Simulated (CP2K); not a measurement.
Runs of CP2K 2026.2 on Na. The structure is cubic, space group Im-3m (No. 229). The conventional cell has a = 4.282 Å, b = 4.282 Å, c = 4.282 Å, α = 90.00°, β = 90.00°, γ = 90.00°. Na (site symmetry m-3m) is surrounded by 8 Na at 3.71 Å. 

```csv
task,level,potentials or basis,cell,k mesh,smearing,EPS_DEFAULT,k points reduced by the point group,NGRIDS,basis sets,potentials,gap on the mesh (eV),pressure (GPa),relaxed volume (Å³/atom)
single point,PBE,POTENTIAL_UZH Na GTH-PBE-q9; TZVP-MOLOPT-PBE-GTH basis,as given,9 × 9 × 9,fermi-dirac 0.05 eV,1.0E-9,yes,5,Na TZVP-MOLOPT-PBE-GTH-q9,Na GTH-PBE-q9 of POTENTIAL_UZH,none,-0.3,-
relaxation of cell and atoms,PBE,POTENTIAL_UZH Na GTH-PBE-q9; TZVP-MOLOPT-PBE-GTH basis,relaxed,7 × 7 × 7,fermi-dirac 0.05 eV,1.0E-9,-,5,Na TZVP-MOLOPT-PBE-GTH-q9,Na GTH-PBE-q9 of POTENTIAL_UZH,none,0.0,37.48
single point,PBEsol,POTENTIAL_UZH Na GTH-PBE-q9; TZVP-MOLOPT-PBE-GTH basis,as given,9 × 9 × 9,gaussian 0.05 eV,1.0E-10,yes,4,Na TZVP-MOLOPT-PBE-GTH-q9,Na GTH-PBE-q9 of POTENTIAL_UZH,none,-0.4,-
band structure,r2SCAN,POTENTIAL_UZH Na GTH-SCAN-q9; TZVP-MOLOPT-SCAN-GTH basis,as given,9 × 9 × 9,fermi-dirac 0.05 eV,1.0E-9,yes,5,Na TZVP-MOLOPT-SCAN-GTH-q9,Na GTH-SCAN-q9 of POTENTIAL_UZH,none,-0.3,-
relaxation of cell and atoms,PBEsol+D4,POTENTIAL_UZH Na GTH-PBE-q9; TZVP-MOLOPT-PBE-GTH basis,relaxed from: the cell as VASP's run set it,9 × 9 × 9,methfessel-paxton 0.1 eV,1.0E-10,-,4,Na TZVP-MOLOPT-PBE-GTH-q9,Na GTH-PBE-q9 of POTENTIAL_UZH,none,0.0,36.81
band structure,LDA,GTH_POTENTIALS Na GTH-PADE-q9; TZVP-MOLOPT-PBE-GTH basis,as given,9 × 9 × 9,fermi-dirac 0.1 eV,1.0E-9,yes,4,Na TZVP-MOLOPT-PBE-GTH-q9,Na GTH-PADE-q9 of GTH_POTENTIALS,none,-1.1,-
band structure,PBEsol,POTENTIAL_UZH Na GTH-PBE-q9; TZVP-MOLOPT-PBE-GTH basis,as given,9 × 9 × 9,fermi-dirac 0.1 eV,1.0E-9,yes,4,Na TZVP-MOLOPT-PBE-GTH-q9,Na GTH-PBE-q9 of POTENTIAL_UZH,none,-0.4,-
single point,LDA,GTH_POTENTIALS Na GTH-PADE-q9; TZVP-MOLOPT-PBE-GTH basis,the cell as VASP's run set it,9 × 9 × 9,gaussian 0.05 eV,1.0E-10,yes,4,Na TZVP-MOLOPT-PBE-GTH-q9,Na GTH-PADE-q9 of GTH_POTENTIALS,none,-1.1,-
band structure,PBE,POTENTIAL_UZH Na GTH-PBE-q1; TZVP-MOLOPT-PBE-GTH basis,as given,9 × 9 × 9,fermi-dirac 0.05 eV,1.0E-9,yes,5,Na TZVP-MOLOPT-PBE-GTH-q1,Na GTH-PBE-q1 of POTENTIAL_UZH,none,-0.1,-
relaxation of cell and atoms,LDA,POTENTIAL_UZH Na GTH-PBE-q9; TZVP-MOLOPT-PBE-GTH basis,relaxed,7 × 7 × 7,fermi-dirac 0.05 eV,1.0E-9,-,5,Na TZVP-MOLOPT-PBE-GTH-q9,Na GTH-PBE-q9 of POTENTIAL_UZH,none,0.0,(a)
band structure,PBEsol,POTENTIAL_UZH Na GTH-PBE-q9; TZVP-MOLOPT-PBE-GTH basis,as given,9 × 9 × 9,fermi-dirac 0.1 eV,1.0E-10,yes,5,Na TZVP-MOLOPT-PBE-GTH-q9,Na GTH-PBE-q9 of POTENTIAL_UZH,none,-0.4,-
band structure,r2SCAN,POTENTIAL_UZH Na GTH-SCAN-q9; TZVP-MOLOPT-SCAN-GTH basis,as given,9 × 9 × 9,fermi-dirac 0.1 eV,1.0E-10,yes,4,Na TZVP-MOLOPT-SCAN-GTH-q9,Na GTH-SCAN-q9 of POTENTIAL_UZH,none,-0.3,-
```

Alike in all rows: no spin polarisation.

Estimate the missing entries.

(a) 33.73.

Caveats: the basis of atomic orbitals isn't converged, which shifts pressures, moduli and gaps; the potentials were made for another functional, which shifts forces and pressure (some runs); the run breaks the cell's symmetry a little (some runs); the printed path begins after the first move (some runs); pairwise dispersion overbinds metals, which lowers pressure and volume (some runs).

A k mesh can miss the band edges.

A gap of «none» marks a metal or a gap under the smearing width.

Not every run made on this cell is shown here.

Time and hardware: 12 timed runs behind this took 11 to 84 s of wall time each (median 22 s), on 1 to 2 threads of various Arm Neoverse and Intel Xeon processors. Of these: PBE single point, 11 s on one thread; LDA single point, 14 s on one thread; PBEsol band structure (2 runs), 15 to 27 s each on 1 to 2 threads; LDA band structure, 21 s on one thread; LDA cell relaxation, 45 s on one thread; PBEsol+D4 cell relaxation, 70 s on one thread. Launch command of the longest: `OMP_NUM_THREADS=1 cp2k.psmp -i na_bands.inp -o na_bands.out`. This isn't a like-for-like benchmark. The hosts were shared, so the times are rough.
